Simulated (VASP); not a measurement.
Runs of VASP 6.6.1 on Na2Te. All rows change the cell; the cell of one of them follows. It takes space group I4/mmm (No. 139, tetragonal). Conventional cell: a = 5.172 Å, b = 5.172 Å, c = 7.863 Å, α = 90.00°, β = 90.00°, γ = 90.00°. Around Na (site symmetry -4m2) lie 4 Te at 3.25 Å and 4 Na at 3.66 Å. Around Te (site symmetry 4/mmm) lie 8 Na at 3.25 Å. 

```tsv
cell	gap on the mesh (eV)	pressure (GPa)
strain +0.0750 x Voigt [1, 0, 0, 0, 0, 0], atoms carried along	(b)	(c)
strain -0.1125 x Voigt [1, 0, 0, 0, 0, 0], atoms carried along	1.99	0.8
strain -0.0375 x Voigt [1, 0, 0, 0, 0, 0], atoms carried along	1.89	(a)
strain +0.0375 x Voigt [1, 0, 0, 0, 0, 0], atoms carried along	1.73	-2.1
```

Alike in all rows: task single point; level LDA; potentials or basis VASP PAW LDA potentials, release 64 (Na_pv, Te); no spin polarisation; k mesh 6 × 6 × 6; cutoff (eV) 520; smearing gaussian 0.05 eV.

Task: Fill in the values left out.

Result: (a) -0.9; (b) 1.60; (c) -2.6.

Caveats: spin-orbit coupling is left out, which moves the levels of the heavy elements.

A k mesh can miss the band edges, and the runs leave out spin-orbit coupling on Te.

Time and hardware: 4 timed runs behind this (LDA single point; inputs of 3 atoms) took 15 to 23 s of wall time each, on one MPI rank of Intel Xeon 6975P-C (Granite Rapids). Launch command: `mpirun -np 1 vasp_std > vasp.out`. The hosts were shared with other jobs, which can slow a run.
